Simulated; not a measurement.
Theory: DFT PBE, scalar-relativistic, plane waves, PAW. Settings: cutoff 420 eV, Γ-centred meshes spaced at most about 0.3 Å⁻¹, and about 0.25 Å⁻¹ or finer for metals (2π included), Gaussian smearing. Spin is collinear in cells that carry moments; the others ran without spin or lost their moments.

These are static total energies at zero pressure.

**Question.** Which of these relaxed structures of Fe2As is the lowest in energy?
A.
(parallel moments up to 2.3 μB)
```cif
data_structure
_symmetry_space_group_name_H-M 'P4/nmm:1'
_symmetry_Int_Tables_number 129
_cell_length_a 2.9682
_cell_length_b 2.9682
_cell_length_c 9.9594
_cell_angle_alpha 90.000
_cell_angle_beta 90.000
_cell_angle_gamma 90.000
_cell_volume 87.75
loop_
_atom_site_label
_atom_site_type_symbol
_atom_site_symmetry_multiplicity
_atom_site_Wyckoff_symbol
_atom_site_fract_x
_atom_site_fract_y
_atom_site_fract_z
_atom_site_occupancy
Fe1 Fe 2 c 0.50000 0.00000 0.79396 1
Fe2 Fe 2 c 0.50000 0.00000 0.07049 1
As1 As 2 c 0.50000 0.00000 0.34021 1
```

B.
(no moments)
```cif
data_structure
_symmetry_space_group_name_H-M 'P4/nmm:1'
_symmetry_Int_Tables_number 129
_cell_length_a 3.5776
_cell_length_b 3.5776
_cell_length_c 5.7271
_cell_angle_alpha 90.000
_cell_angle_beta 90.000
_cell_angle_gamma 90.000
_cell_volume 73.30
loop_
_atom_site_label
_atom_site_type_symbol
_atom_site_symmetry_multiplicity
_atom_site_Wyckoff_symbol
_atom_site_fract_x
_atom_site_fract_y
_atom_site_fract_z
_atom_site_occupancy
Fe1 Fe 2 a 0.00000 0.00000 0.00000 1
Fe2 Fe 2 c 0.50000 0.00000 0.67061 1
As1 As 2 c 0.50000 0.00000 0.26950 1
```

C.
(parallel moments up to 1.8 μB)
```cif
data_structure
_symmetry_space_group_name_H-M 'P-3m1'
_symmetry_Int_Tables_number 164
_cell_length_a 3.9440
_cell_length_b 3.9440
_cell_length_c 2.7839
_cell_angle_alpha 90.000
_cell_angle_beta 90.000
_cell_angle_gamma 120.000
_cell_volume 37.50
loop_
_atom_site_label
_atom_site_type_symbol
_atom_site_symmetry_multiplicity
_atom_site_Wyckoff_symbol
_atom_site_fract_x
_atom_site_fract_y
_atom_site_fract_z
_atom_site_occupancy
Fe1 Fe 2 d 0.33333 0.66667 0.74128 1
As1 As 1 a 0.00000 0.00000 0.00000 1
```

**Answer.** A. The next of these, B, lies 107 meV/atom higher. Forms: A P4/nmm; B Cu2Sb type, P4/nmm; C P-3m1. Counting As atoms around Fe (those within 1.25 times the shortest such distance or 1.15 times the sum of covalent radii; a plus sign parts nearer from farther groups; a slash parts the counts of unlike sites): A has Fe 1/4; B has Fe 4/1+4; C has Fe 3. All come from invented guesses. The lowest form computed is the arrangement of B with parallel moments up to 1.7 μB (P4/nmm), 135 meV/atom below it.

No dispersion correction is applied, so the spacing and binding between layers, chains or molecules are poorly described (P4/nmm at 14.6 Å³/atom), and this can change margins and order among such cells. The magnetic state reached may not be the lowest. Cells relaxed within their symmetry can be saddle points. Some candidate types were left out of the draw beforehand, so a known form may be missing.
